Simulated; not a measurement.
# What a change of settings does to a run on CdAg

Structure from Materials Project entry mp-1226716 (possibly hypothetical), not relaxed further. The listed cell was then made from it by scaling, straining or moving an atom.

First run: DFT, PBEsol, all-electron PAW with datasets made for the crystal, scalar-relativistic.

Command: `dft run input.yaml --threads 1 --pin off --max-ram 2048MiB --backend cpu --events-out ev --progress --plain --runs-dir out` The run took 31 s on 1 thread of Arm Neoverse V1, with other jobs on the host, peak memory 0.73 GiB.

```yaml
crystal:
  lattice:
    - [1.6890882612, -2.4113659938, 0.0]
    - [1.6890882612, 2.4113659938, 0.0]
    - [0.0, 0.0, 4.6464187374]
  atoms:
    - { symbol: Cd, position: [0.5, 0.5, 0.5] }
    - { symbol: Ag, position: [0.0, 0.0, 0.0] }
kpoints:
  mp_grid: { grid: [15, 15, 9] }
scf:
  occupations: { method: fermi_dirac, width: 0.03 }
hamiltonian:
  xc: pbesol
  pseudopotentials: { kind: all_electron, datasets: crystal }
output:
  forces: true
  stress: true
  eigenvalues: true
  efg: { contact_densities: true }
```

Result: converged; pressure -3.21 GPa; 9 SCF iterations.

The input is then changed:

```diff
@@ -5,6 +5,6 @@
     - [0.0, 0.0, 4.6464187374]
   atoms:
-    - { symbol: Cd, position: [0.5, 0.5, 0.5] }
-    - { symbol: Ag, position: [0.0, 0.0, 0.0] }
+    - { symbol: Cd, position: [0.5, 0.5, 0.5], spin: 1.0 }
+    - { symbol: Ag, position: [0.0, 0.0, 0.0], spin: 1.0 }
 kpoints:
   mp_grid: { grid: [15, 15, 9] }
@@ -19,3 +19,5 @@
   eigenvalues: true
   efg: { contact_densities: true }
+magnetization:
+  spin_polarized: true
```

Task: Predict the outcome of the changed run.

Result: It converged; pressure -3.21 GPa; moment 0.00 μB; 9 SCF iterations.
